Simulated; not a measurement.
# HoAg2 (I4/mmm): reference runs

How does HoAg2 come out in PBE? The cell is run as given.

Everything below comes from runs of the program. Logs are shortened: lines on timing, memory, paths and dates and some standing lists are left out, and cuts for length are marked.

## (1) The crystal as given

The structure is tetragonal, space group I4/mmm (No. 139). The conventional cell has a = 3.669 Å, b = 3.669 Å, c = 9.156 Å, α = 90.00°, β = 90.00°, γ = 90.00°. Ho (site symmetry 4/mmm) has 10 Ag at 2.98 to 3.04 Å as nearest neighbours. Ag (site symmetry 4mm) is surrounded by 5 Ag at 2.94 to 3.19 Å and 5 Ho at 2.98 to 3.04 Å.

## (2) Single point, PBE, collinear spin, ferromagnetic start

File input.yaml:

```yaml
crystal:
  lattice:
    - [-1.8345, 1.8345, 4.578]
    - [1.8345, -1.8345, 4.578]
    - [1.8345, 1.8345, -4.578]
  atoms:
    - { symbol: Ho, position: [0.0, 0.0, 0.0], spin: 4.0 }
    - { symbol: Ag, position: [0.674, 0.674, 0.0] }
    - { symbol: Ag, position: [0.326, 0.326, 0.0] }
hamiltonian:
  xc: pbe
  pseudopotentials: { kind: paw }
magnetization:
  spin_polarized: true
kpoints:
  mp_grid: { grid: [10, 10, 10] }
scf:
  occupations: { method: fermi_dirac, width: 0.05 }
output:
  forces: true
  stress: true
  eigenvalues: true
```

Potentials or basis: built-in PAW.

Run with:

```bash
$ dft run input.yaml --threads 2 --pin off --max-ram 5120MiB --backend cpu --events-out ev --progress --plain --runs-dir out
```

What it wrote:

```text
Warning: where this run starts from atoms, the 4f shell of Ho (site 0, from 0) starts with a moment of 3.52 μB, by Hund's first rule and in the place of the 4.00 μB that the deck gives it, the electrons of either spin spread evenly over its orbitals. The first iterations hold it so, then one of them chooses the order of the orbitals in the run's own bands; that SCF has its whole band count from the start. To start from spheres of the given moment, with no order chosen, type scf.initial_density.shell_occupations: []
Warning: RAYON_NUM_THREADS=2 ignored (pool sized by the plan → 2); use --threads N
basis.fft_grid_basis auto: the FFT boxes are laid along the combinations [[1, 0, 1], [0, 1, 1], [0, 0, 1]] of the cell's own vectors, 3.669, 3.669 and 5.262 Å long. The dense box has 25×25×36 points. Along the cell's own vectors, as sized, it would have 36×36×36, 2.07 times as many. Of the 16 symmetry operations that the crystal satisfies within crystal.symmetry.tolerance (time reversal apart; of a slab, those that keep its plane) the dense box along the cell's own vectors carries 16, and the one as laid loses 12 of those. basis.fft_grid_basis: typed keeps the cell's own vectors: state it where this run's energies or levels are differenced outside the engine with another run's, or held beside a run that keeps those vectors.
Engine: dft, aarch64-unknown-linux-gnu
Pseudopotentials: kind: paw
Pseudopotential: Ho, paw, valence charge 21, recommended cutoff 420 eV (normal), Ho.paw
Pseudopotential: Ag, paw, valence charge 19, recommended cutoff 420 eV (normal), Ag.paw
Functional definition: PBE
  parameter kappa = 0.804
  parameter beta = 0.06672455060314922
  exchange = pbe_x(kappa = kappa, mu = beta*pi^2/3)
  correlation = pbe_c(beta = beta)
Crystal: 3 atoms, lattice volume = 61.627 Å³
Basis set: ecut = 420 eV, 1211 PW (Γ), FFT grids on a1+a3, a2+a3, a3, exchange–correlation on 50×50×72 points (8 copies of the dense FFT grid, shifted against one another)
Bands: 38, of which v1, the nominal top of the filled ones, is band 30 counted from 1 (29 counted from 0)
Symmetry: 16 space group operations
Space group: I4/mmm (ITA 139), of the structure as read, at distance tolerance 3.9e-5 Å
Magnetic group: BNS 139.531 (UNI 1191), of the structure as read, at distance tolerance 3.9e-5 Å
k-points: 102 of 1000
Non-local potential: Ho, projectors of the file, l = 0: 3, l = 1: 2, l = 2: 2, l = 3: 3
Non-local potential: Ag, projectors of the file, l = 0: 3, l = 1: 2, l = 2: 2, l = 3: 1
PAW form: soft (Blöchl's): semilocal exchange-correlation on the pseudo side does not see the compensation charge
PAW one-centre angular grid: Ho, 590 points (default); XC on 64 Gauss nodes
PAW one-centre angular grid: Ag, 590 points (default); XC on 64 Gauss nodes
Initial density: superposition of atomic densities (chi_scale 0.1, normalization cell, long waves kept (reshape's long-wave potential 0.00 eV rms))
Initial wavefunctions: pseudopotential atomic-orbital guess
Functional: x = pbe(κ = 0.804, μ = 0.2195149727645171), c = pbe(β = 0.06672455060314922)
[... 69 lines left out ...]
SCF iter  35: F=—  HF=-26501.229326 eV  |F-HF|=—  |Δ(HF+E_count)|=   3.52e-7  Δρ=7.65e-6 (↑2.18e-6 ↓7.65e-6)  dr2=4.14e-8  dr2_m=5.13e-9  M=3.639 μB ∫|m|=3.660 μB  β_m=0.98  ethr=1.13e-11  ⟨swp⟩=3.0  Hψ=72525  notcnv=0  defer=1644
SCF iter  36: F=-26501.229327 eV  HF=-26501.229327 eV  |F-HF|=2.34e-8  |Δ(HF+E_count)|=   7.08e-7  Δρ=5.89e-6 (↑9.60e-7 ↓5.89e-6)  dr2=1.05e-8  dr2_m=4.15e-9  M=3.639 μB ∫|m|=3.660 μB  ethr=1.13e-11  ⟨swp⟩=9.6  Hψ=197272  notcnv=0
SCF 2 converged in 36 iterations: F = -26501.229327 eV  dr2 = 1.05e-8
SCF converged after 36 iterations
Magnetization: 3.6389 μB (31.3195 up, 27.6805 down)
Absolute magnetization: 3.6550 μB (∫|ρ↑−ρ↓|, with the PAW one-centre terms)
Spin contamination: 0.0393 ħ² per cell (⟨S²⟩ above its minimum at these occupations)
Per-site moments (μB) at R_I (Å): [(3.5971283804606924, 1.2312531), (-0.002086728754572293, 1.214435504111505), (-0.002086728754571888, 1.214435504111505)]
Free energy (F): -26501.229327 eV
Harris-Foulkes:  -26501.229327 eV  (|F-HF|=2.34e-8)
Internal energy: -26501.188515 eV  (E = F + TS)
E sigma→0 (E₀):  -26501.208921 eV
Entropy (-TS):   -0.040811 eV (-13.604 meV/atom)
Fermi energy:    16.175584 eV
--- Per-component energies (eV) ---
  E_band       = -444.813122
  E_kinetic    = 1426.870626
  E_local      = -8139.927141  (includes V_loc(G=0)·N_el)
  E_nonlocal   = 784.948180
  E_hartree    = 3605.321664
  E_xc         = -566.350238
  E_vxc        = -695.747653  (∫ρ·V_xc dr)
  E_paw        = -14805.709695  (= ΣΔE_a)
  E_vpaw       = -1031.595592  (= ΣTr[D̂ρ^β])
  E_aug_tail   = 0.000670  (compensation charges beyond the density's cutoff)
  E_ewald      = -8806.342581
  E_smearing   = -0.040811  (= −TS)
  E_closure    = 0.000000  (closes the sum)
  Σ components = -26501.229327   (vs F -26501.229327, Δ=0.00e0)
--- Forces (eV/Å), atoms counted from 1 ---
  atom   1  Ho     0.00000000     0.00000000     0.00000000
  atom   2  Ag    -0.00266439    -0.00250753    -0.12117815
  atom   3  Ag     0.00266439     0.00250753     0.12117815
  max |Σ_I F_I| component: 0.00e0 eV/Å
--- Stress (GPa, compression-positive) ---
        5.356940      -0.030131       0.018292
       -0.030273       5.355231      -0.003563
        0.016202      -0.005381       7.358342
  P = ⅓ Tr σ = 6.0235 GPa (60.235 kbar)
--- Band table (eV; the first three rows and the last of 1008) ---
  k-point 0 ↑: bands = ["-76.2268", "-76.2176", "-39.7176", "-39.6954", "-39.6941", "-39.6840", "-39.6510", "-39.6498", "-31.9665", "-7.0072", "-6.8618", "-6.8557", "9.2396", "10.4611", "10.9153", "11.0928", "11.2214", "11.4003", "11.4015", "11.5671", "11.5694", "11.5830", "12.2329", "12.9601", "12.9779", "12.9829", "13.3544", "13.8400", "13.9236", "13.9531", "15.4467", "17.3903", "18.5135", "18.5185", "18.8830", "21.3657", "24.6497", "25.8692"]
  k-point 1 ↑: bands = ["-76.2263", "-76.2180", "-39.7178", "-39.6968", "-39.6960", "-39.6780", "-39.6540", "-39.6506", "-31.9644", "-7.0017", "-6.8868", "-6.8785", "9.5271", "10.5319", "10.8548", "11.0523", "11.1559", "11.3894", "11.3908", "11.3999", "11.6182", "11.7779", "12.2475", "12.9624", "12.9816", "12.9861", "13.3468", "13.8511", "13.9122", "13.9277", "15.6928", "17.5381", "17.8205", "18.1905", "19.9530", "20.8007", "24.6642", "24.7629"]
  k-point 2 ↑: bands = ["-76.2252", "-76.2190", "-39.7180", "-39.6985", "-39.6978", "-39.6673", "-39.6646", "-39.6501", "-31.9590", "-6.9888", "-6.9486", "-6.9372", "10.1642", "10.6981", "10.7269", "10.9135", "11.2546", "11.2969", "11.4045", "11.4153", "11.6974", "11.9381", "12.2847", "12.9687", "12.9841", "12.9897", "13.3308", "13.8580", "13.8905", "13.9052", "16.2364", "17.3687", "17.4969", "18.0124", "19.4271", "20.6573", "24.0003", "24.5383"]
  k-point 503 ↓: bands = ["-76.2281", "-76.2202", "-39.7077", "-39.7002", "-39.6978", "-39.6972", "-39.6513", "-39.6507", "-30.3986", "-5.9266", "-5.7284", "-5.7247", "10.2650", "10.3400", "10.8090", "10.9909", "11.1502", "11.1519", "11.7648", "11.7653", "11.8360", "11.8408", "12.1757", "12.7679", "15.5680", "15.5733", "15.6334", "16.1952", "16.8573", "16.8947", "16.9508", "17.7809", "20.1743", "20.8173", "20.8205", "21.4331", "21.4537", "21.8184"]
```

Wall time 5.7 min (2 threads of Arm Neoverse V2, shared host); peak memory 1.4 GiB.

What came out:

```
Free energy            : -26501.2293 eV
Pressure               : 6.0 GPa
Band gap on the k mesh : none (metal or under the smearing width)
Net moment             : 3.64 μB per cell
Absolute moment        : 3.66 μB per cell
Site moments           : Ho +3.60; Ag -0.00 μB
```

Caveat: the magnetic or orbital state may not be the lowest; spin-orbit coupling is left out, which moves the levels of the heavy elements; without U or exact exchange the f levels are misplaced, which can close gaps and shift moments and volumes. The state reached can hang on the start; a lower one may exist.
